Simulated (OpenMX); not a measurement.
Crystal: Si.

```
CELL_PARAMETERS angstrom
2.62054 0.00000 0.00000
-1.31027 2.26946 0.00000
0.00000 0.00000 2.46635
ATOMIC_POSITIONS crystal
Si 0.00000 0.00000 0.00000
```

This isn't the form of Si at room conditions, which is diamond.

- Program: OpenMX 3.8.5
- Task: single point
- Functional: PBE
- Potentials or basis: OpenMX 2013 PBE set, Si7.0-s2p2d1, grid cutoff 300 Ry
- k mesh: 13 × 13 × 11
- Occupations: fermi-dirac, width 0.05 eV
- Spin: no spin polarisation

On this cell: pressure 4.1 GPa; band gap on the k mesh none (metal or under the smearing width).

The same run follows on a disturbed copy (cell strained at random at fixed volume):

```xyz
1
Lattice="2.6045 0.0052 -0.0115 -1.2978 2.2583 -0.0087 -0.0108 -0.0157 2.4911" Properties=species:S:1:pos:R:3 pbc="T T T"
Si   -0.0147   -0.0287   -0.0388
```

**Question.** What changes?

**Answer.** The energy (extrapolated to zero smearing) moves by +0.9 meV/atom; pressure 4.0 GPa; band gap on the k mesh none (metal or under the smearing width).

Caveats: the basis of atomic orbitals isn't converged, which shifts pressures, moduli and gaps.

Time and hardware: of two timed runs behind this (PBE single point), the shorter took 45 s of wall time and the longer 46 s, on one thread of Arm Neoverse N1. Launch command: `openmx Si.dat -nt 1 > Si.std`. The hosts were shared with other jobs, which can slow a run.
